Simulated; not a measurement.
# Ge2Mo (I4/mmm): single point with PBE

Aim: the single point of Ge2Mo with PBE.

Everything below comes from runs of the program. Logs are shortened: lines on timing, memory, paths and dates and some standing lists are left out, and cuts for length are marked.

**1. The structure**

The structure is tetragonal, space group I4/mmm (No. 139). The conventional cell has a = 3.320 Å, b = 3.320 Å, c = 8.186 Å, α = 90.00°, β = 90.00°, γ = 90.00°. Mo (site symmetry 4/mmm) has 10 Ge at 2.70 to 2.77 Å as nearest neighbours. Ge (site symmetry 4mm) is surrounded by 5 Ge at 2.65 to 2.76 Å and 5 Mo at 2.70 to 2.77 Å.

The cell comes from a database or a generator and needn't be the stable form of this composition.

**2. Single point, PBE**

Contents of input.yaml:

```yaml
crystal:
  lattice:
    - [-1.6600964644, 1.6600964644, 4.0931896642]
    - [1.6600964644, -1.6600964644, 4.0931896642]
    - [1.6600964644, 1.6600964644, -4.0931896642]
  atoms:
    - { symbol: Mo, position: [0.0, 0.0, 0.0] }
    - { symbol: Ge, position: [0.33832571, 0.33832571, 0.0] }
    - { symbol: Ge, position: [0.66167429, 0.66167429, 0.0] }
hamiltonian:
  xc: pbe
  pseudopotentials: { kind: paw }
kpoints:
  mp_grid: { grid: [11, 11, 11] }
scf:
  occupations: { method: gaussian, width: 0.015 }
output:
  forces: true
  stress: true
  eigenvalues: true
```

Potentials or basis: built-in PAW.

Started as:

```bash
$ dft run input.yaml --threads 2 --pin off --max-ram 5632MiB --backend cpu --events-out ev --progress --plain --runs-dir out
```

The log of the run:

```text
Warning: RAYON_NUM_THREADS=2 ignored (pool sized by the plan → 2); use --threads N
basis.fft_grid_basis auto: the FFT boxes are laid along the combinations [[1, 0, 1], [0, 1, 1], [0, 0, 1]] of the cell's own vectors, 3.320, 3.320 and 4.719 Å long. The dense box has 24×24×32 points. Along the cell's own vectors, as sized, it would have 32×32×32, 1.78 times as many. Of the 16 symmetry operations that the crystal satisfies within crystal.symmetry.tolerance (time reversal apart; of a slab, those that keep its plane) the dense box along the cell's own vectors carries 16, and the one as laid loses 12 of those. basis.fft_grid_basis: typed keeps the cell's own vectors: state it where this run's energies or levels are differenced outside the engine with another run's, or held beside a run that keeps those vectors.
Engine: dft, aarch64-unknown-linux-gnu
Pseudopotentials: kind: paw
Pseudopotential: Mo, paw, valence charge 14, recommended cutoff 420 eV (normal), Mo.paw
Pseudopotential: Ge, paw, valence charge 14, recommended cutoff 420 eV (normal), Ge.paw
Functional definition: PBE
  parameter kappa = 0.804
  parameter beta = 0.06672455060314922
  exchange = pbe_x(kappa = kappa, mu = beta*pi^2/3)
  correlation = pbe_c(beta = beta)
Crystal: 3 atoms, lattice volume = 45.122 Å³
Basis set: ecut = 420 eV, 897 PW (Γ), FFT grids on a1+a3, a2+a3, a3, exchange–correlation on 48×48×64 points (8 copies of the dense FFT grid, shifted against one another)
Bands: 26, of which v1, the nominal top of the filled ones, is band 21 counted from 1 (20 counted from 0)
Symmetry: 16 space group operations
Space group: I4/mmm (ITA 139), of the structure as read, at distance tolerance 3.6e-5 Å
k-points: 126 of 1331
Non-local potential: Mo, projectors of the file, l = 0: 3, l = 1: 2, l = 2: 2, l = 3: 1
Non-local potential: Ge, projectors of the file, l = 0: 2, l = 1: 2, l = 2: 3, l = 3: 1
PAW form: soft (Blöchl's): semilocal exchange-correlation on the pseudo side does not see the compensation charge
PAW one-centre angular grid: Mo, 590 points (default); XC on 64 Gauss nodes
PAW one-centre angular grid: Ge, 590 points (default); XC on 64 Gauss nodes
Initial density: superposition of atomic densities (neutral atoms: chi_scale 0, normalization atom), corrected by the library's trained network
Initial wavefunctions: pseudopotential atomic-orbital guess
Functional: x = pbe(κ = 0.804, μ = 0.2195149727645171), c = pbe(β = 0.06672455060314922)
SCF iter   1: F=—  HF=-13546.391271 eV  |F-HF|=—  |Δ(HF+E_count)|=         —  Δρ=3.18e-3  dr2=2.42e-3  ethr=1.77e-3  ⟨swp⟩=5.4  Hψ=13013  notcnv=0
preconditioner: auto → none  [insulator: Δε(μ)=0.018 eV  Ē_g=19.655 eV  σ=0.015 eV  W_gap=0.58  n_scr=14 (ndim 8)  ℏωp=32.2 eV  f_vac=0.000  D(μ)=1.05/eV (n_scr^D=10)  ε∞_Penn≈3.7]
SCF iter   2: F=—  HF=-13546.392778 eV  |F-HF|=—  |Δ(HF+E_count)|=   1.51e-3  Δρ=1.47e-3  dr2=3.33e-4  ethr=5.75e-6  ⟨swp⟩=2.0  Hψ=5615  notcnv=0  defer=91
SCF iter   3: F=—  HF=-13546.393008 eV  |F-HF|=—  |Δ(HF+E_count)|=   2.30e-4  Δρ=2.57e-4  dr2=1.35e-5  ethr=7.93e-7  ⟨swp⟩=2.9  Hψ=5829  notcnv=0  defer=91
SCF iter   4: F=—  HF=-13546.392991 eV  |F-HF|=—  |Δ(HF+E_count)|=   1.70e-5  Δρ=6.90e-5  dr2=6.06e-7  ethr=3.22e-8  ⟨swp⟩=2.0  Hψ=5282  notcnv=0  defer=91
iter 5 did not close the SCF: its close was put off for the readings that it lacked (scf_convergence_deferred on its scf_iter line)
SCF iter   5: F=-13546.392992 eV  HF=-13546.392992 eV  |F-HF|=2.02e-8  |Δ(HF+E_count)|=   8.62e-7  Δρ=1.08e-5  dr2=1.56e-8  ethr=1.44e-9  ⟨swp⟩=2.0  Hψ=5289  notcnv=0  defer=91
SCF iter   6: F=-13546.392992 eV  HF=-13546.392992 eV  |F-HF|=3.80e-10  |Δ(HF+E_count)|=   2.19e-8  Δρ=2.05e-6  dr2=6.29e-10  ethr=3.72e-11  ⟨swp⟩=4.7  Hψ=11137  notcnv=0
SCF 1 converged in 6 iterations: F = -13546.392992 eV  dr2 = 6.29e-10
SCF converged after 6 iterations
Free energy (F): -13546.392992 eV
Harris-Foulkes:  -13546.392992 eV  (|F-HF|=3.80e-10)
Internal energy: -13546.392885 eV  (E = F + TS)
E sigma→0 (E₀):  -13546.392938 eV
Entropy (-TS):   -0.000107 eV (-0.036 meV/atom)
Fermi energy:    17.052785 eV
--- Per-component energies (eV) ---
  E_band       = -173.716136
  E_kinetic    = 668.857269
  E_local      = -4655.649976  (includes V_loc(G=0)·N_el)
  E_nonlocal   = 981.397438
  E_hartree    = 1982.337980
  E_xc         = -337.274866
  E_vxc        = -361.980631  (∫ρ·V_xc dr)
  E_paw        = -7242.036755  (= ΣΔE_a)
  E_vpaw       = -771.017289  (= ΣTr[D̂ρ^β])
  E_aug_tail   = 0.000678  (compensation charges beyond the density's cutoff)
  E_ewald      = -4944.024653
  E_smearing   = -0.000107  (= −TS)
  E_closure    = 0.000000  (closes the sum)
  Σ components = -13546.392992   (vs F -13546.392992, Δ=0.00e0)
--- Forces (eV/Å), atoms counted from 1 ---
  atom   1  Mo     0.00000000     0.00000000     0.00000000
  atom   2  Ge    -0.00000000     0.00000000    -0.11363312
  atom   3  Ge     0.00000000     0.00000000     0.11363312
  max |Σ_I F_I| component: 1.04e-16 eV/Å
--- Stress (GPa, compression-positive) ---
        3.138516      -0.000000       0.000000
       -0.000000       3.138516      -0.000000
        0.000000      -0.000000       5.239572
  P = ⅓ Tr σ = 3.8389 GPa (38.389 kbar)
--- Band table (eV; the first three rows and the last of 126) ---
  k-point 0: bands = ["-43.7896", "-17.9029", "-17.8713", "-17.8713", "-7.6444", "-7.6422", "-7.6258", "-7.5971", "-7.5971", "-7.5622", "-7.5571", "-7.5571", "-7.5562", "-7.5113", "3.5254", "11.1337", "12.4176", "14.4375", "14.7282", "14.7282", "17.4295", "19.8415", "20.6525", "20.6672", "20.6672", "21.9364"]
  k-point 1: bands = ["-43.7878", "-17.9000", "-17.8845", "-17.8831", "-7.6476", "-7.6368", "-7.6276", "-7.6011", "-7.5963", "-7.5652", "-7.5607", "-7.5569", "-7.5464", "-7.5087", "3.7635", "11.3408", "11.9962", "14.2694", "14.4870", "15.3585", "16.6557", "18.9396", "20.1205", "20.7159", "21.0542", "21.1887"]
  k-point 2: bands = ["-43.7832", "-17.9186", "-17.9144", "-17.8927", "-7.6642", "-7.6264", "-7.6256", "-7.6079", "-7.5907", "-7.5694", "-7.5673", "-7.5476", "-7.5380", "-7.5003", "4.4508", "11.3953", "11.7933", "13.2759", "14.6610", "15.1868", "16.0290", "18.3503", "20.0978", "20.6892", "20.8032", "21.0697"]
  k-point 125: bands = ["-43.7884", "-17.9123", "-17.8851", "-17.8701", "-7.7036", "-7.6525", "-7.6457", "-7.6380", "-7.6376", "-7.5479", "-7.5184", "-7.5179", "-7.5125", "-7.4922", "5.3644", "6.7796", "13.9760", "15.1472", "16.2460", "16.3542", "16.5741", "16.7425", "17.9524", "20.5783", "21.6356", "24.2842"]
```

Wall time 4.2 s (2 threads of Arm Neoverse V1, shared host); peak memory 0.4 GiB.

What came out:

```yaml
Free_energy: -13546.3930 eV
Pressure: 3.8 GPa
Largest_force: 0.114 eV/Å
Band_gap_on_the_k_mesh: none (metal or under the smearing width)
```

Forces on the atoms (eV/Å):
```
Mo   0.000  0.000  0.000
Ge   0.000  0.000 -0.114
Ge   0.000  0.000  0.114
```

Levels at points of the mesh, in eV from the Fermi level:
```csv
k point,band 18,band 19,band 20,band 21,band 22,band 23,band 24,band 25
"(0.00, 0.00, 0.00)",-2.62,-2.32,-2.32,0.38,2.79,3.60,3.61,3.61
```
